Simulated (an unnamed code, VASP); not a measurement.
One calculation of HgS, two programs

```xyz
2
Lattice="0.0000 2.9001 2.9876 2.9001 0.0000 2.9876 2.9001 2.9001 0.0000" Properties=species:S:1:pos:R:3 pbc="T T T"
Hg    0.0000    0.0000    0.0000
S     4.3502    4.3502    4.4814
```

Change from the starting cell: z stretched by +2 % at fixed volume, PAW files.

Alike in both runs: task electric field gradients; functional PBE; k mesh 8 × 8 × 8; occupations fermi-dirac, width 0.01 eV; no spin polarisation.

|  | VASP | unnamed code |
| --- | --- | --- |
| version | VASP 6.6.1 | unnamed code |
| potentials or method | VASP PAW PBE potentials, release 64 (Hg, S) | PAW with the unnamed code's default frozen-core files, scalar-relativistic |
| plane-wave cutoff (eV) | 520 | 420 |
| valence electrons in the cell | 18 | 26 |

```tsv
	VASP	unnamed code	unnamed code less VASP
pressure (GPa)	4.3	4.0	-0.32
largest component of the traceless stress (GPa)	0.24	0.25	+0.006
Vzz of the field gradient on the site that differs most (V/Å²)	-21.6	-19.1	+2.52
```

The two sets of potentials don't hold the same shells in valence. The unnamed code warned: «gradients_without_spin_orbit».

Spin-orbit coupling is left out, which matters for the levels of Hg.
